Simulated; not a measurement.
TiSe2, 3 atoms in the cell. It takes space group P-3m1 (No. 164, trigonal). The conventional cell has a = 3.536 Å, b = 3.536 Å, c = 6.004 Å, α = 90.00°, β = 90.00°, γ = 120.00°. Se (site symmetry 3m) is surrounded by 3 Ti at 2.55 Å. Ti (site symmetry -3m) has 6 Se at 2.55 Å as nearest neighbours. 

* Program: an electronic-structure code
* Task: elastic constants
* Functional: LDA
* Potentials or basis: built-in PAW
* Cutoff: 420 eV (not typed: the program's choice for these potentials)
* k mesh: 7 × 7 × 4
* Occupations: fermi-dirac, width 0.05 eV
* Spin: no spin polarisation
* Atoms under strain: relaxed

Potentials or basis: built-in PAW.

Launch:

```sh
$ dft run input.yaml --threads 2 --pin off --max-ram 5632MiB --backend cpu --events-out ev --progress --plain --runs-dir out
```

Hardware: 2 threads of Intel(R) Xeon(R) Processor @ 2.50GHz (Skylake/Cascade Lake), on a shared host.

Question: How long does it take, and how much memory?

Answer: Wall time 110 s on 2 threads of Intel(R) Xeon(R) Processor @ 2.50GHz (Skylake/Cascade Lake), on a shared host, peak memory 0.46 GiB. Counts: scf iterations 238, plane waves 1287, k points 28, bands 27, ion steps 24.
